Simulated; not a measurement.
# Structure optimisation: indium, body-centred tetragonal

All numbers below come from DFT, RPBE, plane waves (420 eV) with PAW, scalar-relativistic. (PAW data from PBE, frozen cores regenerated.)

k-point mesh 12×12×14, Fermi-Dirac smearing 0.1 eV, no spin polarisation. Cell and atoms relax.

Starting structure:

```yaml
crystal:
  lattice:
    - [-1.62547, 1.62547, 2.4737]
    - [1.62547, -1.62547, 2.4737]
    - [1.62547, 1.62547, -2.4737]
  atoms:
    - { symbol: In, position: [0.0, 0.0, 0.0] }
hamiltonian:
  xc: rpbe
  pseudopotentials:
    kind: paw
    paw:
      In: "pseudopotentials/In.paw"
basis:
  ecutwfc: 420
  fft_grid_basis: typed
kpoints:
  mp_grid: { grid: [12, 12, 14], shift: [0, 0, 0] }
magnetization:
  spin_polarized: false
scf:
  occupations: { method: fermi_dirac, width: 0.1 }
relax:
  max_steps: 60
  f_tol: 0.01
  cell: {}
```

Problem. The pressure at the start is 3.8 GPa. By how much does the volume change?

Solution. From 26.14 to 28.84 Å³ per atom, 10.3 %. The final cell has a = 4.685 Å, b = 4.802 Å, c = 3.421 Å, β = 131.46°.

The cell has left the body-centred tetragonal structure type; it ends in C2/m.

Problem. How much energy does the relaxation gain?

Solution. 29.9 meV per atom.

The k-point mesh keeps fewer symmetry operations than the starting structure has, so the cell can leave it.

Time and hardware: a run of the RPBE relaxation behind this took 24 s of wall time on 4 threads (processor not recorded). The program was a development build.
